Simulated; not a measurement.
# Nb3In (Cmmm): reference runs

How does Nb3In come out in PBEsol? The cell is run as given and disturbed.

Everything below comes from runs of the program. Logs are shortened: lines on timing, memory, paths and dates and some standing lists are left out, and cuts for length are marked.

## (1) Starting point

It takes space group Cmmm (No. 65, orthorhombic). Conventional cell: a = 3.475 Å, b = 4.650 Å, c = 9.453 Å, α = 90.00°, β = 90.00°, γ = 90.00°. In (site symmetry mmm) has 4 In at 2.90 Å and 4 Nb at 2.98 Å as nearest neighbours. Around Nb (site symmetry mm2) lie 8 Nb at 2.88 to 3.27 Å and 2 In at 2.98 Å. Around Nb (site symmetry mmm) lie 12 Nb at 2.88 to 3.27 Å.

The cell comes from a database or a generator and needn't be the stable form of this composition.

## (2) Single point, PBEsol

Input file input.yaml:

```yaml
crystal:
  lattice:
    - [1.73762831, -2.32510384, 0.0]
    - [1.73762831, 2.32510384, 0.0]
    - [0.0, 0.0, 9.45286473]
  atoms:
    - { symbol: In, position: [0.0, 0.0, 0.0] }
    - { symbol: Nb, position: [0.5, 0.5, 0.25668434] }
    - { symbol: Nb, position: [0.0, 0.0, 0.5] }
    - { symbol: Nb, position: [0.5, 0.5, 0.74331566] }
kpoints:
  mp_grid: { grid: [10, 10, 3] }
scf:
  occupations: { method: fermi_dirac, width: 0.05 }
hamiltonian:
  xc: pbesol
  pseudopotentials: { kind: all_electron, lapw: { basis_error: 0.001 } }
output:
  forces: true
  stress: true
  eigenvalues: true
  populations: true
```

Potentials or basis: all-electron LAPW, scalar-relativistic.

On the command line:

```
> dft run input.yaml --threads 2 --pin off --max-ram 8192MiB --backend cpu --events-out ev --progress --plain --runs-dir out
```

What it wrote:

```text
Warning: RAYON_NUM_THREADS=2 ignored (pool sized by the plan → 2); use --threads N
In: projections on atomic orbitals take those of the free atom 1s2 2s2 2p6 3s2 3p6 3d10 4s2 4p6 4d10 5s2 5p1, of charge +0.00 (hamiltonian.pseudopotentials.projection_atoms)
Nb: projections on atomic orbitals take those of the free atom 1s2 2s2 2p6 3s2 3p6 3d10 4s2 4p6 4d4 5s1, of charge +0.00 (hamiltonian.pseudopotentials.projection_atoms)
LAPW: plane waves up to 7.889 Å⁻¹, error target 1.0e-3 eV per atom; small_component_spin mean_spin; Nb in spheres of 1.441 Å, 29 of its electrons in bands, Dirac shells []; In in spheres of 1.451 Å, 21 of its electrons in bands, Dirac shells [] (how accurate: hamiltonian.pseudopotentials.lapw.basis_error, Limitations)
Engine: dft, aarch64-unknown-linux-gnu
Pseudopotentials: kind: all_electron
Pseudopotential: In, LAPW, valence charge 21, lapw/all_electron/scalar/gaussian/In, Koelling and Harmon's equation, gaussian nucleus
Pseudopotential: Nb, LAPW, valence charge 29, lapw/all_electron/scalar/gaussian/Nb, Koelling and Harmon's equation, gaussian nucleus
Functional definition: PBEsol
  exchange = pbesol_x
  correlation = pbesol_c
Crystal: 4 atoms, lattice volume = 76.382 Å³
Basis set: ecut = 237.14025608008808 eV, 643 PW (Γ), exchange–correlation at level 2
Bands: 65, of which v1, the nominal top of the filled ones, is band 54 counted from 1 (53 counted from 0)
Symmetry: 8 space group operations
Space group: Cmmm (ITA 65), of the structure as read, at distance tolerance 4.2e-5 Å
k-points: 62 of 300
Non-local potential: In, projectors of the file, none
Non-local potential: Nb, projectors of the file, none
Initial density: superposition of atomic densities (chi_scale 0.1, normalization cell, long waves kept (reshape's long-wave potential 0.59 eV rms))
Initial wavefunctions: plane waves of lowest kinetic energy (no species holds an atomic orbital)
Functional: x = pbesol(κ = 0.804, μ = 0.12345679012345678), c = pbesol(β = 0.046)
iter 1 solved again at ethr=4.56e-3 eV; its pass at ethr=1.00e-1 eV (dr2=4.92e0 eV) is discarded
[... 19 lines left out ...]
Internal energy: -471640.106036 eV  (E = F + TS)
E sigma→0 (E₀):  -471640.121427 eV
Entropy (-TS):   -0.030782 eV (-7.696 meV/atom)
Fermi energy:    18.855468 eV
--- Per-component energies (eV) ---
  E_band       = -11631.880749
  E_kinetic    = 490308.070848
  E_xc         = -13826.353579
  E_electrostatic = -948121.823305  (all electrons and nuclei)
  E_smearing   = -0.030782  (= −TS)
  E_closure    = 0.000000  (closes the sum)
  E_atoms      = -471604.608356  (free atoms, spherical and without spin; not in F)
  Σ components = -471640.136818   (vs F -471640.136818, Δ=0.00e0)
  Basis errors (estimates in eV, not in F): energy 1.5e-4 per atom: plane waves 1.2e-4 (6.5e-5 summed), levels above the bands 1.3e-52, relativity 2.5e-8, radial functions 2.3e-5, core shells 9.5e-8; eigenvalues (radial functions only) 1.2e-6; not estimated: angular momenta, meshes, grids; target (lapw.basis_error) 1.0e-3; muffin-tin radii Nb 1.441 Å, In 1.451 Å
--- Forces (eV/Å), atoms counted from 1 ---
  atom   1  In    -0.00000000     0.00000000     0.00000000
  atom   2  Nb     0.00000000     0.00000000     0.20500503
  atom   3  Nb     0.00000000     0.00000000     0.00000000
  atom   4  Nb     0.00000000     0.00000000    -0.20500503
  max |Σ_I F_I| component: 3.70e-32 eV/Å
--- Stress (GPa, compression-positive) ---
       -5.649506       0.000000       0.000000
        0.000000      -5.116070       0.000000
        0.000000       0.000000      -6.214815
  P = ⅓ Tr σ = -5.6601 GPa (-56.601 kbar)
--- Band table (eV; the first three rows and the last of 62) ---
  k-point 0: bands = ["-323.7435", "-323.7435", "-323.7218", "-323.7218", "-323.7211", "-323.7211", "-323.4856", "-323.4673", "-323.4603", "-173.6013", "-173.6013", "-173.5923", "-173.5923", "-173.5903", "-173.5903", "-173.5823", "-173.5823", "-173.5607", "-173.5607", "-173.3455", "-173.3425", "-173.3288", "-173.3214", "-173.3100", "-96.3479", "-54.8850", "-54.8741", "-54.8211", "-35.6647", "-35.6406", "-35.3668", "-12.1516", "-11.8596", "-11.4180", "-11.3404", "-11.2298", "-11.1365", "-11.1348", "-11.0302", "-10.9186", "3.8191", "4.0876", "4.5558", "4.6024", "4.6998", "9.4433", "13.8608", "14.0455", "15.4227", "17.0440", "17.3610", "17.6593", "18.6051", "19.3700", "19.4751", "19.9641", "20.8583", "21.5390", "21.7044", "21.7267", "21.8060", "22.1859", "22.4524", "23.5908", "25.0586"]
  k-point 1: bands = ["-323.7435", "-323.7435", "-323.7218", "-323.7218", "-323.7211", "-323.7211", "-323.4856", "-323.4673", "-323.4603", "-173.6013", "-173.6013", "-173.5923", "-173.5923", "-173.5903", "-173.5903", "-173.5823", "-173.5823", "-173.5607", "-173.5607", "-173.3455", "-173.3425", "-173.3288", "-173.3214", "-173.3100", "-96.3479", "-54.8850", "-54.8741", "-54.8211", "-35.6646", "-35.6407", "-35.3668", "-12.1542", "-11.8555", "-11.4184", "-11.3399", "-11.2314", "-11.1365", "-11.1349", "-11.0303", "-10.9186", "3.8191", "4.0877", "4.5559", "4.6024", "4.6998", "9.4700", "13.1879", "14.9038", "15.4854", "17.0393", "17.1776", "17.6691", "18.5995", "19.3651", "19.3991", "19.6462", "21.0712", "21.5002", "21.7367", "21.7759", "21.8159", "22.2298", "22.4097", "23.3506", "25.4946"]
  k-point 2: bands = ["-323.7435", "-323.7435", "-323.7218", "-323.7218", "-323.7211", "-323.7211", "-323.4856", "-323.4673", "-323.4603", "-173.6013", "-173.6013", "-173.5923", "-173.5923", "-173.5903", "-173.5903", "-173.5823", "-173.5823", "-173.5607", "-173.5607", "-173.3455", "-173.3425", "-173.3288", "-173.3214", "-173.3100", "-96.3477", "-54.8862", "-54.8756", "-54.8209", "-35.6534", "-35.6314", "-35.3596", "-12.1274", "-11.8648", "-11.4506", "-11.4233", "-11.2013", "-11.1801", "-11.1698", "-11.0732", "-10.9524", "3.8533", "4.1312", "4.5314", "4.5935", "4.6791", "9.6381", "14.1109", "14.2788", "15.6708", "17.1455", "17.4246", "17.7559", "18.6517", "19.1909", "19.3932", "19.5906", "20.9123", "21.2408", "21.3353", "21.6970", "21.9162", "22.2382", "22.6590", "24.0442", "25.1511"]
  k-point 61: bands = ["-323.7435", "-323.7435", "-323.7218", "-323.7218", "-323.7211", "-323.7211", "-323.4856", "-323.4673", "-323.4603", "-173.6013", "-173.6013", "-173.5923", "-173.5923", "-173.5903", "-173.5903", "-173.5823", "-173.5823", "-173.5606", "-173.5606", "-173.3455", "-173.3425", "-173.3288", "-173.3214", "-173.3100", "-96.3445", "-54.9099", "-54.9030", "-54.8167", "-35.4746", "-35.4643", "-35.2035", "-12.1701", "-12.0917", "-11.8964", "-11.8168", "-11.7983", "-11.7933", "-11.6648", "-11.4594", "-11.1977", "3.9260", "4.2063", "4.3311", "4.6789", "4.9920", "15.1751", "15.2143", "15.5709", "15.6561", "16.5215", "17.2247", "17.7836", "18.1402", "19.0063", "20.6704", "20.8939", "21.0479", "21.2626", "22.3654", "22.7530", "24.2187", "24.2415", "24.4033", "24.7986", "25.5367"]
--- Löwdin populations: 4 sites ---
  site symbol       q [e]
     0     In     49.2303
     1     Nb     40.8789
     2     Nb     40.8824
     3     Nb     40.8789
  spilling = 0.000753 (of n_electrons = 172.000000)
```

It took 47 s on 2 threads of Arm Neoverse V1, shared host; peak memory 0.77 GiB.

Results:

```
Free energy            : -471640.1368 eV
Pressure               : -5.7 GPa
Largest force          : 0.205 eV/Å
Band gap on the k mesh : none (metal or under the smearing width)
Loewdin charges        : In -0.23; Nb +0.12 e
```

Forces on the atoms (eV/Å):
```
In   0.000  0.000  0.000
Nb   0.000  0.000  0.205
Nb   0.000  0.000  0.000
Nb   0.000  0.000 -0.205
```

Levels at points of the mesh, in eV from the Fermi level:
| k point | band 50 | band 51 | band 52 | band 53 | band 54 | band 55 | band 56 | band 57 | band 58 | band 59 |
| --- | --- | --- | --- | --- | --- | --- | --- | --- | --- | --- |
| (0.00, 0.00, 0.00) | -1.81 | -1.49 | -1.20 | -0.25 | 0.51 | 0.62 | 1.11 | 2.00 | 2.68 | 2.85 |
| (0.00, -0.50, 0.00) | -2.49 | -1.95 | -1.32 | -1.04 | 0.46 | 0.93 | 2.15 | 2.54 | 2.58 | 2.60 |
| (-0.50, -0.50, 0.00) | -3.01 | -1.44 | -0.59 | -0.40 | 0.04 | 0.89 | 1.11 | 2.35 | 3.24 | 4.10 |

## (3) Single point, PBEsol (atoms moved at random, drawn with an rms of 0.05 Å)

Edit input.yaml of step 2 so:

```diff
@@ -6,6 +6,6 @@
   atoms:
-    - { symbol: In, position: [0.0, 0.0, 0.0] }
-    - { symbol: Nb, position: [0.5, 0.5, 0.25668434] }
-    - { symbol: Nb, position: [0.0, 0.0, 0.5] }
-    - { symbol: Nb, position: [0.5, 0.5, 0.74331566] }
+    - { symbol: In, position: [-0.003353, -0.007795, 0.001043] }
+    - { symbol: Nb, position: [0.491597, 0.516355, 0.253322] }
+    - { symbol: Nb, position: [-0.006132, -0.014813, 0.503407] }
+    - { symbol: Nb, position: [0.499568, 0.503686, 0.743531] }
 kpoints:
```

Potentials or basis: all-electron LAPW, scalar-relativistic.

On the command line:

```
> dft run input.yaml --threads 2 --pin off --max-ram 8192MiB --backend cpu --events-out ev --progress --plain --runs-dir out
```

Wall time 3.8 min (2 threads of Arm Neoverse V1, shared host); peak memory 1.3 GiB.

It converged, with:

| Property | Result |
| --- | --- |
| Free energy | -471640.1055 eV |
| Pressure | -5.7 GPa |
| Largest force | 0.606 eV/Å |
| Band gap on the k mesh | none (metal or under the smearing width) |
| Loewdin charges | In -0.23; Nb +0.12 e |

Forces on the atoms (eV/Å):
```
In   0.116  0.004 -0.160
Nb  -0.161 -0.141  0.567
Nb   0.179  0.212 -0.315
Nb  -0.134 -0.075 -0.092
```

Stress tensor (GPa, compression positive):
```
-5.47 -0.05 -0.12
-0.05 -5.42  0.27
-0.12  0.27 -6.16
```

Levels at points of the mesh, in eV from the Fermi level:
```tsv
k point	band 52	band 53	band 54	band 55	band 56	band 57
(0.00, 0.00, 0.00)	-1.20	-0.29	0.42	0.67	1.09	2.00
(0.00, -0.50, 0.00)	-1.34	-1.03	0.47	0.90	2.16	2.50
(-0.50, 0.00, 0.00)	-1.34	-1.02	0.46	0.91	2.14	2.50
(-0.50, -0.50, 0.00)	-0.61	-0.42	0.09	0.86	1.12	2.28
```
